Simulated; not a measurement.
# KAu₅ (P6/mmm): electronic heat capacity and spin susceptibility from the density of states

These are results of an electronic-structure code, DFT PBE, scalar-relativistic, plane waves, PAW, not measurements.

Settings: cutoff 420 eV, Γ-centred mesh 9×9×8 on the computed 6-atom cell, Gaussian smearing of 0.10 eV; no spin polarisation.

Relaxed cell: P6/mmm, a = 5.821 Å, b = 5.821 Å, c = 4.524 Å, α = 90.00°, β = 90.00°, γ = 120.00°, 6 atoms in the primitive cell. Whether it is the stable form of this composition wasn't checked.

The density of states at the Fermi level is 1.344 states/eV in the cell of 6 atoms (1 formula unit; both spins, tetrahedra on a 14×14×12 mesh).

What Sommerfeld coefficient and Pauli susceptibility does this give?

Per formula unit N(E_F) = 1.344 states/eV. γ = (π²/3) k_B² N(E_F) N_A = 2.357 mJ/(mol K²) per state/eV, so γ = 3.2 mJ/(mol K²), a mole of formula units. χ_P = μ_B² N(E_F) N_A = 3.23×10⁻⁵ emu/mol per state/eV gives 4.3×10⁻⁵ emu/mol. This is the bare band result: a measured γ of the same phase is as a rule larger by a factor 1 + λ from phonons and spin fluctuations, the spin part of χ is larger by the Stoner factor, and a measured χ also holds orbital and core terms. N(E_F) at one energy is sensitive to the mesh where the density of states has sharp peaks.

Spin-orbit coupling is left out, which matters for the bands of heavy elements.

A run of the PBE single point behind this (6 atoms in its input) took 2.1 min of wall time on one thread of Arm Neoverse V2. The command was `dft run input.yaml --threads 1 --pin off --max-ram 2560MiB --backend cpu --events-out ev --progress --plain --runs-dir out`. The host was shared, so the time is rough. The program was a development build.
